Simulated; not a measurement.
# Zn₂In₂O₅ — field gradients at the nuclei

The cell is a computed structure from the Materials Project (it need not be an observed phase).

```yaml
crystal:
  lattice:
    - [3.48068, 0.00000, 0.00000]
    - [-1.74034, 3.01436, 0.00000]
    - [0.00000, 0.00000, 23.19753]
  atoms:
    - { symbol: Zn, position: [0.66667, 0.33333, 0.05686] }
    - { symbol: Zn, position: [0.33333, 0.66667, 0.55686] }
    - { symbol: Zn, position: [0.33333, 0.66667, 0.31795] }
    - { symbol: Zn, position: [0.66667, 0.33333, 0.81795] }
    - { symbol: In, position: [0.00000, 0.00000, 0.18707] }
    - { symbol: In, position: [0.00000, 0.00000, 0.68707] }
    - { symbol: In, position: [0.66667, 0.33333, 0.43891] }
    - { symbol: In, position: [0.33333, 0.66667, 0.93891] }
    - { symbol: O, position: [0.33333, 0.66667, 0.03465] }
    - { symbol: O, position: [0.66667, 0.33333, 0.53465] }
    - { symbol: O, position: [0.66667, 0.33333, 0.14319] }
    - { symbol: O, position: [0.33333, 0.66667, 0.64319] }
    - { symbol: O, position: [0.33333, 0.66667, 0.23267] }
    - { symbol: O, position: [0.66667, 0.33333, 0.73267] }
    - { symbol: O, position: [0.66667, 0.33333, 0.34378] }
    - { symbol: O, position: [0.33333, 0.66667, 0.84378] }
    - { symbol: O, position: [0.33333, 0.66667, 0.44292] }
    - { symbol: O, position: [0.66667, 0.33333, 0.94292] }
```

Atom numbers follow the list; atoms alike are taken as one site, whose name carries the number of the first.

Method: Kohn–Sham DFT, r2SCAN, plane waves and PAW, scalar-relativistic, 500 eV cutoff, Γ-centred 7×7×1 k-points, Fermi–Dirac smearing 0.02 eV.

Conventions: |V_zz| ≥ |V_yy| ≥ |V_xx|, η = (V_xx − V_yy)/V_zz, C_Q = eQV_zz/h. Directions are in the Cartesian axes of the cell vectors above, for the atom listed; none is given where the gradient is under 0.02 or η is above 0.95.

(1) Give the quadrupolar parameters of the distinct sites.

Answers

(1) 

```csv
site,first atom,first shell,V_zz (10²¹ V/m²),η,"direction of V_zz (x, y, z)"
Zn1,1,4 O at 2.00–2.07 Å; also 1 O at 2.64 Å,-0.66,0.00,0.00 0.00 1.00
Zn3,3,4 O at 1.98–2.10 Å; also 1 O at 2.90 Å,-2.12,0.00,0.00 0.00 1.00
In5,5,6 O at 2.25–2.27 Å,9.38,0.00,0.00 0.00 1.00
In7,7,5 O at 2.01–2.22 Å,1.46,0.00,0.00 0.00 1.00
O9,9,"3 Zn at 2.07 Å, 1 In at 2.22 Å",-1.36,0.00,0.00 0.00 1.00
O11,11,"1 Zn at 2.00 Å, 3 In at 2.25 Å",-0.58,0.00,0.00 0.00 1.00
O13,13,"1 Zn at 1.98 Å, 3 In at 2.27 Å",0.28,0.00,0.00 0.00 1.00
O15,15,"3 Zn at 2.10 Å, 1 In at 2.21 Å",-0.87,0.00,0.00 0.00 1.00
O17,17,3 In at 2.01 Å; also 2 Zn at 2.64–2.90 Å,-8.05,0.00,0.00 0.00 1.00
```

An axis of threefold or higher order runs through Zn1, Zn3, In5, In7, O9 and O11 and others, so V_zz lies along it and η is zero.

At this cell the r2SCAN pressure is -7 GPa, so with r2SCAN the cell would shrink if it were relaxed. The entry's cell may itself be off. Without spin–orbit coupling (the program notes it for In) the gradients can shift by some per cent, and by up to a factor of two, as the program warns. With these PAW files V_zz is typically within 2 to 3 % of all-electron values, but misses above 10 % occur on Zn. With a gap of 1.0 eV on this mesh, small gradients can still move by 0.1 × 10²¹ V/m² or more as the k-mesh gets denser.

The run behind this (18 atoms in its input) took 71 s (wall time) on one thread of Arm Neoverse V1. The command was `dft run input.yaml --threads 1 --pin off --max-ram 2560MiB --backend cpu --events-out ev --progress --plain --runs-dir out`. The host was shared, and the program was a development build.
